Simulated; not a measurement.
# Notes on a calculation: AlB2-type ThAu2

**The experiment.** The Crystallography Open Database holds a cell as deposited of hexagonal ThAu2 (space group P6/mmm), temperature not stated (1986, doi:10.1016/0022-5088(86)90497-2): a, c = 4.747, 3.421 Å, 22.25 Å³/atom.

The computed numbers are results of LDA, scalar-relativistic (no spin polarisation) in a plane-wave PAW code at 420 eV, Γ-centred 8×8×10 mesh, 0.05 eV Gaussian smearing; PAW files: the program's generated set soft_2.

The start was a prototype's sites filled with these elements; the Crystallography Open Database holds the compound in this structure.

Starting cell, 8 % over the database's volume:

```yaml
crystal:
  lattice:
    - [4.25233, 0.00000, 0.00000]
    - [-2.12617, 3.68263, 0.00000]
    - [0.00000, 0.00000, 4.60426]
  atoms:
    - { symbol: Th, position: [0.00000, 0.00000, 0.00000] }
    - { symbol: Au, position: [0.33333, 0.66667, 0.50000] }
    - { symbol: Au, position: [0.66667, 0.33333, 0.50000] }
```

The first steps of the search for zero pressure:

```csv
run,level,k-mesh,kind,V (Å³/atom),P (GPa),gap on the mesh (eV)
1,LDA,6×6×4,fixed cell,24.03,4.8,metal
2,LDA,6×6×4,"shape and atoms relaxed, volume fixed",24.03,-11.0,metal
```

Problem. At which volume does LDA reach zero pressure?

Solution. About 21.4 Å³/atom, about 11 % under the start.

The steps that followed:

```csv
run,level,k-mesh,kind,V (Å³/atom),P (GPa),E − E(final) (meV/atom),gap on the mesh (eV)
3,LDA,6×6×4,"shape and atoms relaxed, volume fixed",22.83,-6.7,–,metal
4,LDA,6×6×4,"shape and atoms relaxed, volume fixed",21.69,-0.9,–,metal
5,LDA,6×6×4,"shape and atoms relaxed, volume fixed",21.53,-0.1,–,metal
6,LDA,8×8×10,"shape and atoms relaxed, volume fixed",21.53,-0.8,0.3,metal
7,LDA,8×8×10,"shape and atoms relaxed, volume fixed",21.42,-0.1,0.0,metal
```

Cell and atoms are those of this level's equilibrium.

The final structure (symmetry read at 0.01 Å). Symmetry: P6/mmm, No. 191, hexagonal system. The conventional cell has a = 4.715 Å, b = 4.715 Å, c = 3.338 Å, α = 90.00°, β = 90.00°, γ = 120.00°. Th (site symmetry 6/mmm) has 12 Au at 3.19 Å and 2 Th at 3.34 Å as nearest neighbours. Around Au (site symmetry -6m2) lie 3 Au at 2.72 Å. (Shells end 15 % past the nearest neighbour.)

At the final geometry the gap, band path included, is zero (metallic). Against the elements' standard states, run alike and uncorrected, the formation energy is -0.75 eV/atom. The runs in the table took roughly 3 core-minutes.

**Against experiment.** LDA gives 4.715, 3.338 Å and 21.42 Å³/atom, −3.7 % in volume (−1.3 % in length) from the database's cell. The axes miss by −0.7 %, −2.4 %. LDA overbinds and usually gives cells that are too small. Spin–orbit coupling, left out, also moves the volume of such heavy elements' compounds.

These numbers lack spin–orbit coupling.
